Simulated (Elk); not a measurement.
TmAu: levels along high-symmetry lines

```
Tm Au
1.0
     3.51600    0.00000    0.00000
     0.00000    3.51600    0.00000
     0.00000    0.00000    3.51600
Tm Au
1 1
Direct
  0.50000 0.50000 0.50000
  0.00000 0.00000 0.00000
```

Atoms are numbered in the order listed.

The conventional cell has a = 3.516 Å, b = 3.516 Å, c = 3.516 Å, α = 90.00°, β = 90.00°, γ = 90.00°. Tm (atom 1) is surrounded by 8 Au at 3.04 Å. Au (atom 2) has 8 Tm at 3.04 Å as nearest neighbours.

The geometry is COD entry 1510317, unchecked; take it as a test cell.

Semilocal functionals without a Hubbard term describe localised f shells poorly; where the shell is localised, the real material differs.

Runs of this kind can end on a higher state of the open shell or of the magnetic order, so this needn't be the ground state of the method.

Spin–orbit coupling is left out, though it moves levels of the heavy atoms by tenths of an eV or more.

These are results of Elk 11.2.3 with local patches, DFT, PBE, all-electron APW+lo, Dirac cores, scalar-relativistic bands, not measurements.

The runs use a Γ-centred 8×8×8 k mesh, Fermi–Dirac smearing of 0.0272 eV, R·Kmax = 8 on the mean sphere radius, lmax = 10, spin-polarised from start moments Tm1 up, ending with a cell moment of 1.30 μB; no run of a second program bears this one out, and levels, gaps and moments can depend on Elk's basis and start.

Points in fractions of the reciprocal vectors of this cell: Γ (0, 0, 0), X (0, 0.5, 0), M (0.5, 0.5, 0), R (0.5, 0.5, 0.5). The path runs Γ–X–M–Γ–R–X–R–M. Energies are in eV from the Fermi level; (×n) counts levels within 4 meV of each other, which need not be degenerate by symmetry.

(1) Metal or insulator at this level of theory?

(2) Tabulate bands 26 to 31 of the spin-up channel, counted from the lowest band of the run, along the path.

## Answers

(1) No gap opens: metallic or semimetallic.

(2) 
```json
{"k (1/Å)": "0.00", "point": "Γ", "band 26": "-1.16", "band 27": "-1.14", "band 28": "2.05", "band 29": "2.05", "band 30": "6.44", "band 31": "6.44"}
{"k (1/Å)": "0.15", "point": "", "band 26": "-1.17", "band 27": "-1.13", "band 28": "1.99", "band 29": "2.01", "band 30": "5.38", "band 31": "5.38"}
{"k (1/Å)": "0.30", "point": "", "band 26": "-1.16", "band 27": "-1.11", "band 28": "1.71", "band 29": "1.82", "band 30": "4.41", "band 31": "4.41"}
{"k (1/Å)": "0.45", "point": "", "band 26": "-1.14", "band 27": "-1.09", "band 28": "0.85", "band 29": "1.58", "band 30": "3.62", "band 31": "3.62"}
{"k (1/Å)": "0.60", "point": "", "band 26": "-1.12", "band 27": "-1.06", "band 28": "-0.35", "band 29": "1.33", "band 30": "3.02", "band 31": "3.02"}
{"k (1/Å)": "0.74", "point": "", "band 26": "-1.11", "band 27": "-1.07", "band 28": "-1.04", "band 29": "1.15", "band 30": "2.64", "band 31": "2.65"}
{"k (1/Å)": "0.89", "point": "X", "band 26": "-1.10", "band 27": "-1.09", "band 28": "-1.03", "band 29": "1.08", "band 30": "2.52", "band 31": "2.52"}
{"k (1/Å)": "1.04", "point": "", "band 26": "-1.12", "band 27": "-1.10", "band 28": "-1.04", "band 29": "1.22", "band 30": "2.47", "band 31": "2.68"}
{"k (1/Å)": "1.19", "point": "", "band 26": "-1.15", "band 27": "-1.13", "band 28": "-1.05", "band 29": "1.61", "band 30": "2.29", "band 31": "3.13"}
{"k (1/Å)": "1.34", "point": "", "band 26": "-1.17", "band 27": "-1.15", "band 28": "-1.07", "band 29": "1.94", "band 30": "2.12", "band 31": "3.78"}
{"k (1/Å)": "1.49", "point": "", "band 26": "-1.18", "band 27": "-1.08", "band 28": "-0.63", "band 29": "1.42", "band 30": "2.50", "band 31": "4.52"}
{"k (1/Å)": "1.64", "point": "", "band 26": "-1.19", "band 27": "-1.09", "band 28": "0.21", "band 29": "0.89", "band 30": "2.52", "band 31": "5.16"}
{"k (1/Å)": "1.79", "point": "M", "band 26": "-1.20", "band 27": "-1.08", "band 28": "0.64", "band 29": "0.64", "band 30": "2.36", "band 31": "5.43"}
{"k (1/Å)": "1.94", "point": "", "band 26": "-1.19", "band 27": "-1.09", "band 28": "0.39", "band 29": "0.72", "band 30": "2.54", "band 31": "5.17"}
{"k (1/Å)": "2.08", "point": "", "band 26": "-1.17", "band 27": "-1.08", "band 28": "0.08", "band 29": "0.93", "band 30": "2.67", "band 31": "4.60"}
{"k (1/Å)": "2.23", "point": "", "band 26": "-1.17", "band 27": "-1.08", "band 28": "0.11", "band 29": "1.20", "band 30": "2.58", "band 31": "4.05"}
{"k (1/Å)": "2.38", "point": "", "band 26": "-1.17", "band 27": "-1.07", "band 28": "0.53", "band 29": "1.46", "band 30": "2.45", "band 31": "3.74"}
{"k (1/Å)": "2.53", "point": "", "band 26": "-1.16", "band 27": "-1.08", "band 28": "1.18", "band 29": "1.69", "band 30": "2.54", "band 31": "3.78"}
{"k (1/Å)": "2.68", "point": "", "band 26": "-1.16", "band 27": "-1.11", "band 28": "1.70", "band 29": "1.87", "band 30": "3.19", "band 31": "4.19"}
{"k (1/Å)": "2.83", "point": "", "band 26": "-1.16", "band 27": "-1.13", "band 28": "1.94", "band 29": "1.98", "band 30": "4.43", "band 31": "4.93"}
{"k (1/Å)": "2.98", "point": "", "band 26": "-1.17", "band 27": "-1.14", "band 28": "2.03", "band 29": "2.05", "band 30": "5.84", "band 31": "5.91"}
{"k (1/Å)": "3.05", "point": "Γ", "band 26": "-1.16", "band 27": "-1.14", "band 28": "2.05", "band 29": "2.05", "band 30": "6.44", "band 31": "6.44"}
{"k (1/Å)": "3.12", "point": "", "band 26": "-1.17", "band 27": "-1.15", "band 28": "2.04", "band 29": "2.04", "band 30": "5.77", "band 31": "6.14"}
{"k (1/Å)": "3.27", "point": "", "band 26": "-1.16", "band 27": "-1.14", "band 28": "1.97", "band 29": "1.98", "band 30": "4.31", "band 31": "5.47"}
{"k (1/Å)": "3.42", "point": "", "band 26": "-1.16", "band 27": "-1.11", "band 28": "1.88", "band 29": "1.89", "band 30": "3.11", "band 31": "4.79"}
{"k (1/Å)": "3.57", "point": "", "band 26": "-1.16", "band 27": "-1.09", "band 28": "1.80", "band 29": "1.80", "band 30": "2.37", "band 31": "4.17"}
{"k (1/Å)": "3.71", "point": "", "band 26": "-1.16", "band 27": "-1.10", "band 28": "1.63", "band 29": "1.63", "band 30": "2.20", "band 31": "3.80"}
{"k (1/Å)": "3.86", "point": "", "band 26": "-1.16", "band 27": "-1.11", "band 28": "1.23", "band 29": "1.23", "band 30": "2.52", "band 31": "3.86"}
{"k (1/Å)": "4.01", "point": "", "band 26": "-1.17", "band 27": "-1.13", "band 28": "0.64", "band 29": "0.65", "band 30": "3.09", "band 31": "4.32"}
{"k (1/Å)": "4.16", "point": "", "band 26": "-1.18", "band 27": "-1.15", "band 28": "0.01", "band 29": "0.01", "band 30": "3.38", "band 31": "5.04"}
{"k (1/Å)": "4.30", "point": "", "band 26": "-1.18", "band 27": "-1.15", "band 28": "-0.57", "band 29": "-0.56", "band 30": "2.59", "band 31": "5.92"}
{"k (1/Å)": "4.45", "point": "", "band 26": "-1.18", "band 27": "-1.15", "band 28": "-1.00", "band 29": "-1.00", "band 30": "1.44", "band 31": "6.88"}
{"k (1/Å)": "4.60", "point": "R", "band 26": "-1.18", "band 27": "-1.18", "band 28": "-1.17", "band 29": "-1.14", "band 30": "0.86", "band 31": "7.85"}
{"k (1/Å)": "4.75", "point": "", "band 26": "-1.18", "band 27": "-1.15", "band 28": "-1.07", "band 29": "-0.97", "band 30": "1.45", "band 31": "6.69"}
{"k (1/Å)": "4.90", "point": "", "band 26": "-1.18", "band 27": "-1.15", "band 28": "-0.85", "band 29": "-0.47", "band 30": "2.71", "band 31": "5.56"}
{"k (1/Å)": "5.04", "point": "", "band 26": "-1.18", "band 27": "-1.14", "band 28": "-0.73", "band 29": "0.16", "band 30": "4.14", "band 31": "4.50"}
{"k (1/Å)": "5.19", "point": "", "band 26": "-1.17", "band 27": "-1.13", "band 28": "-0.90", "band 29": "0.82", "band 30": "3.52", "band 31": "4.86"}
{"k (1/Å)": "5.34", "point": "", "band 26": "-1.17", "band 27": "-1.15", "band 28": "-1.11", "band 29": "1.44", "band 30": "2.66", "band 31": "4.38"}
{"k (1/Å)": "5.49", "point": "", "band 26": "-1.15", "band 27": "-1.13", "band 28": "-1.09", "band 29": "1.93", "band 30": "1.96", "band 31": "3.62"}
{"k (1/Å)": "5.64", "point": "", "band 26": "-1.13", "band 27": "-1.11", "band 28": "-1.07", "band 29": "1.40", "band 30": "2.31", "band 31": "2.96"}
{"k (1/Å)": "5.79", "point": "", "band 26": "-1.11", "band 27": "-1.09", "band 28": "-1.04", "band 29": "1.12", "band 30": "2.49", "band 31": "2.57"}
{"k (1/Å)": "5.86", "point": "X", "band 26": "-1.10", "band 27": "-1.09", "band 28": "-1.03", "band 29": "1.08", "band 30": "2.52", "band 31": "2.52"}
{"k (1/Å)": "7.13", "point": "R", "band 26": "-1.18", "band 27": "-1.18", "band 28": "-1.17", "band 29": "-1.14", "band 30": "0.86", "band 31": "7.85"}
{"k (1/Å)": "7.26", "point": "", "band 26": "-1.16", "band 27": "-1.15", "band 28": "-1.08", "band 29": "-1.06", "band 30": "1.39", "band 31": "6.44"}
{"k (1/Å)": "7.40", "point": "", "band 26": "-1.15", "band 27": "-1.14", "band 28": "-0.82", "band 29": "-0.81", "band 30": "2.56", "band 31": "5.12"}
{"k (1/Å)": "7.54", "point": "", "band 26": "-1.17", "band 27": "-1.14", "band 28": "-0.46", "band 29": "-0.45", "band 30": "4.02", "band 31": "4.04"}
{"k (1/Å)": "7.68", "point": "", "band 26": "-1.18", "band 27": "-1.12", "band 28": "-0.03", "band 29": "-0.03", "band 30": "3.22", "band 31": "5.62"}
{"k (1/Å)": "7.81", "point": "", "band 26": "-1.20", "band 27": "-1.10", "band 28": "0.36", "band 29": "0.36", "band 30": "2.67", "band 31": "5.75"}
{"k (1/Å)": "7.95", "point": "", "band 26": "-1.20", "band 27": "-1.09", "band 28": "0.61", "band 29": "0.61", "band 30": "2.40", "band 31": "5.47"}
{"k (1/Å)": "8.02", "point": "M", "band 26": "-1.20", "band 27": "-1.08", "band 28": "0.64", "band 29": "0.64", "band 30": "2.36", "band 31": "5.43"}
```

Cost: the Elk run behind this (2 atoms in its input) took 9.4 min of wall time on one thread of Intel Xeon Platinum 8259CL (Skylake/Cascade Lake). Launch command: `OMP_NUM_THREADS=1 elk`. The host was shared with other jobs, which can slow a run.
